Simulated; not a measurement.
# How much do the gradients of Be12V depend on the method?

Cell: a computed structure from the Materials Project (it need not be an observed phase), atoms as given.

Space group I4/mmm (No. 139); a = 7.2204, c = 4.1453 Å.

```
site  Wyckoff  site symmetry       x       y       z
 Be1       8j           m2m.  0.5000  0.2878  0.0000
 Be2       8i           m2m.  0.6515  0.0000  0.0000
 Be6       8f          ..2/m  0.2500  0.7500  0.2500
   V       2a          4/mmm  0.0000  0.0000  0.0000
```

One atom of each set is listed; the run and its k-mesh use a cell of 13 atoms with edges of 5.51, 5.51, 5.51 Å.

First run. Computed with an electronic-structure code: DFT, PBE, plane waves and PAW, scalar-relativistic, collinear spin, 420 eV cutoff, Γ-centred 8×8×8 k-points, Fermi–Dirac smearing 0.05 eV. Start moments as typed (μB): 1.5 on each V, none on the rest.

```json
{"site": "Be1", "V_zz (10²¹ V/m²)": "0.23", "η": "0.14", "m (μB)": "0.00"}
{"site": "Be2", "V_zz (10²¹ V/m²)": "0.24", "η": "0.26", "m (μB)": "0.00"}
{"site": "Be6", "V_zz (10²¹ V/m²)": "-0.15", "η": "0.58", "m (μB)": "0.00"}
{"site": "V", "V_zz (10²¹ V/m²)": "-3.10", "η": "0.00", "m (μB)": "0.37"}
```

Second run. The same atoms and settings, except that the functional is r2SCAN, the cutoff is 500 eV and the mesh is 9×9×9.

(1) Given the first result, estimate the second.

Results:

(1) 

```csv
site,V_zz,η,change of V_zz,m (μB)
Be1,0.21,0.16,-0.02,0.00
Be2,0.22,0.22,-0.02,-0.01
Be6,-0.13,0.82,+0.02,0.00
V,-3.46,0.00,-0.36,0.61
```

The largest change of V_zz is on V, from -3.10 to -3.46. In per cent, |V_zz| changes by +11 on V (all sites that start above 2). Where |V_zz| stays above 0.1, η moves most on Be6, from 0.58 to 0.82. The absolute magnetisation of the cell goes from 0.5 to 0.9 μB.

The magnetic order is the one that the run reached from its start moments, not necessarily the measured one (the real compound may not order at all).
For the first run: The run lost most of its start moments on V; a state with other moments may lie lower.
For the second run: The program didn't check the stability of this electronic state in full, so a lower one may lie near.

Of two timed runs behind this (inputs of 13 atoms), the shorter needed 49 s of wall time and the longer 2.9 min, on one thread of Arm Neoverse V2. Launch command: `dft run input.yaml --threads 1 --pin off --max-ram 2560MiB --backend cpu --events-out ev --progress --plain --runs-dir out`. The hosts were shared, and the program was a development build.
